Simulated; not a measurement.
# PbSe (Clausthalite) (Fm-3m): notebook, part 2 of 2

The steps go on from the part before.

## 5. Single point, B3LYP, 28.10 Å³/atom (volume scaled by 0.98)

Input file input.yaml:

```yaml
crystal:
  lattice:
    - [0.0, 3.0401081059, 3.0401081059]
    - [3.0401081059, 0.0, 3.0401081059]
    - [3.0401081059, 3.0401081059, 0.0]
  atoms:
    - { symbol: Pb, position: [0.0, 0.0, 0.0] }
    - { symbol: Se, position: [0.5, 0.5, 0.5] }
hamiltonian:
  xc: b3lyp
  pseudopotentials: { kind: paw }
kpoints:
  mp_grid: { grid: [4, 4, 4] }
scf:
  occupations: { method: fermi_dirac, width: 0.05 }
output:
  forces: true
  stress: true
  eigenvalues: true
  write_density: true
  write_potential: true
  elf: true
  volumetric_format: npy
```

On the command line:

```bash
$ dft run input.yaml --threads 2 --pin off --max-ram 5632MiB --backend cpu --events-out ev --progress --plain --runs-dir out
```

It took 11 s on 2 threads of Arm Neoverse V1, shared host; peak memory 0.78 GiB.

It converged, with:

```yaml
Free_energy: -17401.9027 eV
Pressure: 5.9 GPa
Band_gap_on_the_k_mesh: 1.15 eV, direct
```

Caveat: the k mesh is coarse (spacing up to 0.45 Å⁻¹), so the values aren't converged, least of all with exact exchange; spin-orbit coupling is left out, which as a rule narrows the gap of such compounds by several tenths of an eV; the PAW data sets come from PBE, with cores solved anew for the run's functional, which leaves a small shift of forces and pressure; the thresholds are loose for stress.

## 6. Single point, B3LYP, 28.67 Å³/atom

Input file input.yaml:

```yaml
crystal:
  lattice:
    - [0.0, 3.06065, 3.06065]
    - [3.06065, 0.0, 3.06065]
    - [3.06065, 3.06065, 0.0]
  atoms:
    - { symbol: Pb, position: [0.0, 0.0, 0.0] }
    - { symbol: Se, position: [0.5, 0.5, 0.5] }
hamiltonian:
  xc: b3lyp
  pseudopotentials: { kind: paw }
kpoints:
  mp_grid: { grid: [4, 4, 4] }
scf:
  occupations: { method: fermi_dirac, width: 0.05 }
output:
  forces: true
  stress: true
  eigenvalues: true
```

Potentials or basis: built-in PAW.

On the command line:

```bash
$ dft run input.yaml --threads 2 --pin off --max-ram 5632MiB --backend cpu --events-out ev --progress --plain --runs-dir out
```

Wall time 11 s (2 threads of Arm Neoverse V1, shared host); peak memory 0.78 GiB.

The run converged. Its results:

- Free energy: -17401.9397 eV
- Pressure: 4.5 GPa
- Band gap on the k mesh: 1.22 eV, direct

Caveat: the k mesh is coarse (spacing up to 0.44 Å⁻¹), so the values aren't converged, least of all with exact exchange; spin-orbit coupling is left out, which as a rule narrows the gap of such compounds by several tenths of an eV; the PAW data sets come from PBE, with cores solved anew for the run's functional, which leaves a small shift of forces and pressure; the thresholds are loose for stress.

## 7. Single point, B3LYP, 29.24 Å³/atom (volume scaled by 1.02)

input.yaml: that of step 6 with these lines changed.

```diff
@@ -2,5 +2,5 @@
   lattice:
-    - [0.0, 3.06065, 3.06065]
-    - [3.06065, 0.0, 3.06065]
-    - [3.06065, 3.06065, 0.0]
+    - [0.0, 3.080919796, 3.080919796]
+    - [3.080919796, 0.0, 3.080919796]
+    - [3.080919796, 3.080919796, 0.0]
   atoms:
@@ -19 +19,5 @@
   eigenvalues: true
+  write_density: true
+  write_potential: true
+  elf: true
+  volumetric_format: npy
```

On the command line:

```bash
$ dft run input.yaml --threads 2 --pin off --max-ram 5632MiB --backend cpu --events-out ev --progress --plain --runs-dir out
```

It took 12 s on 2 threads of Arm Neoverse V1, shared host; peak memory 0.82 GiB.

Results (log left out):

```
Free energy            : -17401.9676 eV
Pressure               : 3.3 GPa
Band gap on the k mesh : 1.29 eV, direct
```

Caveat: the k mesh is coarse (spacing up to 0.44 Å⁻¹), so the values aren't converged, least of all with exact exchange; spin-orbit coupling is left out, which as a rule narrows the gap of such compounds by several tenths of an eV; the PAW data sets come from PBE, with cores solved anew for the run's functional, which leaves a small shift of forces and pressure; the thresholds are loose for stress.

## 8. Single point, B3LYP, 29.82 Å³/atom (volume scaled by 1.04)

Input file input.yaml:

```yaml
crystal:
  lattice:
    - [0.0, 3.1009263293, 3.1009263293]
    - [3.1009263293, 0.0, 3.1009263293]
    - [3.1009263293, 3.1009263293, 0.0]
  atoms:
    - { symbol: Pb, position: [0.0, 0.0, 0.0] }
    - { symbol: Se, position: [0.5, 0.5, 0.5] }
hamiltonian:
  xc: b3lyp
  pseudopotentials: { kind: paw }
kpoints:
  mp_grid: { grid: [4, 4, 4] }
scf:
  occupations: { method: fermi_dirac, width: 0.05 }
output:
  forces: true
  stress: true
  eigenvalues: true
```

On the command line:

```bash
$ dft run input.yaml --threads 2 --pin off --max-ram 5632MiB --backend cpu --events-out ev --progress --plain --runs-dir out
```

It took 12 s on 2 threads of Arm Neoverse V1, shared host; peak memory 0.83 GiB.

It converged, with:

* Free energy: -17401.9872 eV
* Pressure: 2.2 GPa
* Band gap on the k mesh: 1.35 eV, direct

Caveat: the k mesh is coarse (spacing up to 0.44 Å⁻¹), so the values aren't converged, least of all with exact exchange; spin-orbit coupling is left out, which as a rule narrows the gap of such compounds by several tenths of an eV; the PAW data sets come from PBE, with cores solved anew for the run's functional, which leaves a small shift of forces and pressure; the thresholds are loose for stress.

## 9. Single point, B3LYP, 30.39 Å³/atom (volume scaled by 1.06)

input.yaml: that of step 8 with these lines changed.

```diff
@@ -2,5 +2,5 @@
   lattice:
-    - [0.0, 3.1009263293, 3.1009263293]
-    - [3.1009263293, 0.0, 3.1009263293]
-    - [3.1009263293, 3.1009263293, 0.0]
+    - [0.0, 3.1206779849, 3.1206779849]
+    - [3.1206779849, 0.0, 3.1206779849]
+    - [3.1206779849, 3.1206779849, 0.0]
   atoms:
```

Potentials or basis: built-in PAW.

On the command line:

```bash
$ dft run input.yaml --threads 2 --pin off --max-ram 5632MiB --backend cpu --events-out ev --progress --plain --runs-dir out
```

Wall time 12 s (2 threads of Arm Neoverse V1, shared host); peak memory 0.83 GiB.

Results (log left out):

```
Free energy            : -17401.9993 eV
Pressure               : 1.2 GPa
Band gap on the k mesh : 1.40 eV, direct
```

Caveat: the k mesh is coarse (spacing up to 0.44 Å⁻¹), so the values aren't converged, least of all with exact exchange; spin-orbit coupling is left out, which as a rule narrows the gap of such compounds by several tenths of an eV; the PAW data sets come from PBE, with cores solved anew for the run's functional, which leaves a small shift of forces and pressure; the thresholds are loose for stress.

## 10. Equation of state, B3LYP

This step only gathers the single runs of the series.

Results:

- Equilibrium volume: 31.18 Å³/atom (rough: see the caveat)
- Bulk modulus: 45 GPa (rough)

Energy against volume, from the lowest point:
```tsv
volume (Å³/atom)	energy (meV/atom)
26.951	101.16
27.524	71.93
28.097	48.34
28.671	29.82
29.244	15.88
29.818	6.05
30.391	0.00
```

Caveat: the k mesh is coarse (spacing up to 0.44 Å⁻¹), so the values aren't converged, least of all with exact exchange; the potentials were made for another functional, which shifts forces and pressure; the minimum lies near or beyond the end of the volumes run. Spin-orbit coupling is left out, which matters for the levels of Pb.
